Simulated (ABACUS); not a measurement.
CsH under changes of volume

One of the cells (27.837 Å³/atom); the others are scaled copies at fixed shape and fractional positions:

```
Cs H
1.0
     3.81841    0.00000    0.00000
     0.00000    3.81841    0.00000
     0.00000    0.00000    3.81841
Cs H
1 1
Direct
  0.00000 0.00000 0.00000
  0.50000 0.50000 0.50000
```

The cell comes from a database or a generator and needn't be the stable form of this composition.

* Program: ABACUS 3.10.1
* Functional: PBE
* Potentials or basis: PseudoDojo NC SR 0.4.1 PBE standard
* Cutoff: 993 eV
* Density cutoff: 3973 eV
* Basis: plane waves
* k mesh: 7 × 7 × 7
* Occupations: fermi-dirac, width 0.05 eV
* Spin: no spin polarisation

```csv
volume (Å³/atom),energy over the lowest point (meV/atom),pressure (GPa),gap on the mesh (eV)
26.166,8.82,1.3,3.21
26.723,5.01,0.9,3.19
27.280,2.35,0.6,3.13
27.837,0.72,0.3,3.07
28.393,0.00,0.1,3.02
28.950,0.11,-0.1,2.97
29.507,?,?,?
```

Task: What does the run at 29.507 Å³/atom give?

Result: Energy over the lowest point 0.96 meV/atom; pressure -0.4 GPa; gap on the mesh 2.92 eV.

Worked out: A Birch-Murnaghan fit of order 3 (a polynomial in V^(-2/3)) to the other rows has its minimum at 28.59 Å³/atom with B0 = V·E''(V) = 11.7 GPa and B' = 4.7. It gives 0.95 meV/atom at 29.507 Å³/atom, against the run's 0.96, and -dE/dV = -0.3 GPa, against -0.4. A parabola through the other rows of the gap, of slope -3.37 eV per unit of ln V there, extrapolates to 2.90 eV, against the run's 2.92.

Energies are extrapolated to zero smearing.

Caveats: spin-orbit coupling is left out, which moves the levels of the heavy elements; an odd mesh through Γ misses points on the zone boundary, where band edges often lie.

Timing: 7 timed runs behind this (PBE equation of state; inputs of 2 atoms) took 2.3 to 2.8 s of wall time each (median 2.4 s), on 4 MPI ranks of Intel Xeon 6975P-C (Granite Rapids). Launch command: `OMP_NUM_THREADS=1 mpirun -np 4 abacus > log`. The hosts were shared with other jobs, which can slow a run.
